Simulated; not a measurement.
Crystal: SnS.

```xyz
8
Lattice="11.2000 0.0000 0.0000 0.0000 3.9870 0.0000 0.0000 0.0000 4.3340" Properties=species:S:1:pos:R:3 pbc="T T T"
Sn    9.8627    2.9903    3.8148
Sn    6.9373    0.9968    1.6478
Sn    4.2627    2.9903    2.6862
Sn    1.3373    0.9968    0.5192
S     1.6710    2.9903    2.2567
S     3.9290    0.9968    0.0897
S     7.2710    2.9903    4.2443
S     9.5290    0.9968    2.0773
```

Program: an electronic-structure code. Alike in all runs: potentials or basis built-in PAW; no spin polarisation; cell as given; k mesh 3 × 7 × 6; cutoff (eV) 420.

Problem. Order these runs on this cell by their pressure, lowest first.
A. level LDA; smearing fermi-dirac 0.05 eV; points for each segment of the path 10
B. level PBEsol; smearing fermi-dirac 0.05 eV; points for each segment of the path 10
C. level PBE; smearing gaussian 0.012 eV

Solution. A (-2.4 GPa), B (-0.8 GPa), C (2.3 GPa).

Caveats: the PAW data sets come from PBE, with cores solved anew for the run's functional, which leaves a small shift of forces and pressure (some runs).

Wall times with 8 atoms in the input: PBE single point, 5.8 s; PBEsol band structure, 20 s; LDA band structure, 26 s. They ran on 4 threads of Intel Xeon at 2.7 GHz. Each time covers all that its run computed. The hosts were shared with other jobs. The program was a development build.
